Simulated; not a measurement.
The system is CeAl3Au.

```
Au Ce Al
1.0
    -2.15886    2.15886    5.45420
     2.15886   -2.15886    5.45420
     2.15886    2.15886   -5.45420
Au Ce Al
1 1 3
Direct
  0.62933 0.62933 0.00000
  0.99126 0.99126 0.00000
  0.75299 0.25299 0.50000
  0.25299 0.75299 0.50000
  0.40144 0.40144 0.00000
```

The cell is a database's computed one.

Alike in all runs: program unnamed; functional PBE; potentials or basis built-in PAW; cutoff 420 eV (not typed: the program's choice for these potentials); k mesh 7 × 7 × 7; occupations fermi-dirac, width 0.05 eV.

Starts and where they ended:

| start | free energy over the lowest (meV/atom) | net moment (μB) | site or absolute moments (μB) | gap |
| --- | --- | --- | --- | --- |
| collinear spin, program default start; fixed moment 0 | 8.2 | 0.00 | - | - |
| collinear spin, ferromagnetic start of up to 0.5 μB; fixed moment 0.5 | 2.9 | 0.50 | Au -0.01; Ce +0.55; Al -0.01 | - |
| collinear spin, ferromagnetic start of up to 1 μB; fixed moment 1 | 2.0 | 1.00 | Au +0.00; Ce +0.85; Al +0.00, +0.01 | - |
| collinear spin, ferromagnetic start of up to 0.8 μB; fixed moment 0.8 | 0.0 | 0.80 | Au -0.00; Ce +0.76; Al -0.00 | - |
| collinear spin, ferromagnetic start of up to 1.2 μB; fixed moment 1.2 | 6.7 | 1.20 | Au +0.01; Ce +0.93; Al +0.01 | - |
| collinear spin, ferromagnetic start of up to 2 μB; fixed moment 2 | 54.8 | 2.00 | Au +0.05; Ce +1.17; Al +0.04, +0.05 | - |
| collinear spin, ferromagnetic start of up to 0.2 μB; fixed moment 0.2 | 7.1 | 0.20 | Au -0.01; Ce +0.25; Al -0.01, -0.00 | - |
| collinear spin, ferromagnetic start of up to 1.5 μB; fixed moment 1.5 | 19.4 | 1.50 | Au +0.02; Ce +1.03; Al +0.02, +0.03 | - |

All polarised runs hold their moment fixed, so the table maps the energy against it. A still lower state may exist.

Caveats: the magnetic or orbital state may not be the lowest; the total moment is fixed, so each spin has its own Fermi level; without U or exact exchange the f levels are misplaced, which can close gaps and shift moments and volumes.

Time and hardware: 8 timed runs behind this (PBE single point; inputs of 5 atoms) needed 12 to 30 s of wall time each (median 27 s), on 2 threads of Intel Xeon Platinum 8488C (Sapphire Rapids). Launch command: `dft run input.yaml --threads 2 --pin off --max-ram 5632MiB --backend cpu --events-out ev --progress --plain --runs-dir out`. The hosts were shared, and the program was a development build.
